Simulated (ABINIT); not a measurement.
TiP:

```xyz
4
Lattice="4.2339 0.0000 0.0000 -2.1170 3.6667 0.0000 0.0000 0.0000 4.8709" Properties=species:S:1:pos:R:3 pbc="T T T"
Ti    0.0000    2.4444    1.2177
Ti    2.1170    1.2222    3.6532
P     2.1170    1.2222    1.2177
P     0.0000    2.4444    3.6532
```

The cell comes from a database or a generator and needn't be the stable form of this composition.

| Property | Result |
| --- | --- |
| Program | ABINIT 10.8.3 (patched build) |
| Task | relaxation of cell and atoms |
| Functional | LDA |
| Potentials or basis | JTH PAW LDA v2.0 |
| Cutoff | 544 eV |
| k mesh | 7 × 7 × 6 |
| Occupations | fermi-dirac, width 0.05 eV |
| Spin | no spin polarisation |

At the start: pressure -6.0 GPa; volume 18.90 Å³/atom.

Question: How do energy, volume and symmetry change on relaxing?

Answer: Over 7 steps the energy falls by 20.2 meV/atom and the volume is 17.88 Å³/atom (-5.4 %); space group P6_3/mmc (No. 194, to 0.05 Å).

Step by step:
```csv
step,energy change (eV),largest force (eV/Å),pressure (GPa),volume (Å³)
1,0.0000,0.0000,-5.98,75.62
2,-0.0444,0.0000,-4.14,74.24
3,-0.0801,0.0000,0.26,71.40
4,-0.0805,0.0000,-0.04,71.57
5,-0.0806,0.0000,-0.07,71.58
6,-0.0806,0.0000,-0.02,71.54
7,-0.0806,0.0000,0.00,71.53
```

Final structure:
```xyz
4
Lattice="4.1590 0.0000 0.0000 -2.0795 3.6018 0.0000 0.0000 0.0000 4.7751" Properties=species:S:1:pos:R:3 pbc="T T T"
Ti    0.0000    2.4012    1.1938
Ti    2.0795    1.2006    3.5813
P     2.0795    1.2006    1.1938
P     0.0000    2.4012    3.5813
```

The LDA cell relaxation behind this (4 atoms in its input) took 5.4 min (wall time) on one thread of Arm Neoverse V2. The command was `abinit run.abi > log 2>&1`. The host was shared with other jobs.
